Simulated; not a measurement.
The system is Ti2Te2P.

```
Te Ti P
1.0
     1.82518    1.05377    9.94446
    -1.82518    1.05377    9.94446
     0.00000   -2.10754    9.94446
Te Ti P
2 2 1
Cartesian
  0.0000 0.0000 23.0238
  0.0000 0.0000 6.8095
  0.0000 0.0000 11.2722
  0.0000 0.0000 18.5612
  0.0000 0.0000 0.0000
```

The cell is a database's computed one.

Base run:

| Quantity | Value |
| --- | --- |
| Program | unnamed code |
| Functional | PBEsol |
| Potentials or basis | built-in PAW |
| Cutoff | 420 eV (not typed: the program's choice for these potentials) |
| k mesh | 6 × 6 × 6 |
| Occupations | fermi-dirac, width 0.05 eV |
| Spin | no spin polarisation |

Its results: band gap on the k mesh none (metal or under the smearing width); pressure -3.1 GPa; largest force 0.193 eV/Å.

Question: The run is repeated on the same cell with these changes: functional from PBEsol to PBE. What comes out?

Answer: Band gap on the k mesh none (metal or under the smearing width); pressure 0.4 GPa; largest force 0.186 eV/Å.

PBE binds less tightly than PBEsol, so the same cell stands under more pressure.

Caveats: spin-orbit coupling is left out, which moves the levels of the heavy elements (some runs); the PAW data sets come from PBE, with cores solved anew for the run's functional, which leaves a small shift of forces and pressure (some runs).

Wall time of the runs with 5 atoms in the input: PBE single point, 6.8 s; PBEsol band structure, 16 s. They ran on 2 threads of Arm Neoverse V1. Launch command: `dft run input.yaml --threads 2 --pin off --max-ram 5632MiB --backend cpu --events-out ev --progress --plain --runs-dir out`. This isn't a like-for-like benchmark. The hosts were shared, and the program was a development build.
